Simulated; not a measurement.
**HgO under several functionals and dispersion corrections (calculated)**

Starting cell:

```cif
data_structure
_symmetry_space_group_name_H-M 'P 1'
_symmetry_Int_Tables_number 1
_cell_length_a 3.6248
_cell_length_b 3.6248
_cell_length_c 8.7875
_cell_angle_alpha 90.000
_cell_angle_beta 90.000
_cell_angle_gamma 120.000
_cell_volume 99.99
loop_
_atom_site_label
_atom_site_type_symbol
_atom_site_fract_x
_atom_site_fract_y
_atom_site_fract_z
_atom_site_occupancy
Hg1 Hg 0.23899 0.23899 0.50000 1
Hg2 Hg 0.00000 0.76101 0.16667 1
Hg3 Hg 0.76101 0.00000 0.83333 1
O1 O 0.54368 0.54368 0.00000 1
O2 O 0.00000 0.45632 0.66667 1
O3 O 0.45632 0.00000 0.33333 1
```

Plane waves and PAW, scalar-relativistic (no spin–orbit coupling), 8×8×4 k-mesh. No spin polarisation. In the setting of the table the starting cell (space group P3_121) has 3.625 × 3.625 × 8.788 Å, angles 90.0 / 90.0 / 120.0°. Each functional was followed to zero pressure with shape and atoms relaxed, then fitted over four more volumes within ±4 % of it.

Question: What cell, stiffness and gap does each give?

Answer: 
```csv
functional,V0 (Å³/atom),cell,B0 (GPa),B′ from the pressures,gap on the mesh,cutoff (eV)
revPBE + D4,17.13,"3.659 × 3.659 × 8.857 Å, angles 90.0 / 90.0 / 120.0°",30,–,1.42 eV,420
rPW86-PBE + rVV10,17.06,"3.651 × 3.651 × 8.866 Å, angles 90.0 / 90.0 / 120.0°",40,–,1.13 eV,420
LDA,15.42,"3.520 × 3.520 × 8.622 Å, angles 90.0 / 90.0 / 120.0°",48,–,1.38 eV,420
```

The volumes span 11.0 %, from LDA to revPBE + D4, and the stiffness falls as the cell grows. B′ is left blank where a third-order fit to these five points leaves it in doubt.

Caveats: gaps at these levels are rough, and mostly too small; the structure was taken from the Materials Project database, whose cells are computed, and wasn't matched to a measured crystal.

Points behind the fit for LDA:

| V (Å³/atom) | E − Emin (meV/atom) | P (GPa) |
| --- | --- | --- |
| 14.799 | 4.27 | 2.35 |
| 15.107 | 1.00 | 1.08 |
| 15.415 | 0.00 | 0.08 |
| 15.724 | 0.81 | -0.87 |
| 16.032 | 3.21 | -1.60 |

Timing: 18 of the runs behind this (inputs of 6 atoms) took 12 to 22 s of wall time each (median 18 s), on 4 threads of Arm Neoverse V1. Launch command: `dft run input.yaml --threads 4 --pin off --max-ram 8192MiB --backend cpu --events-out ev --progress --plain --runs-dir out`. The hosts were shared, and the program was a development build.
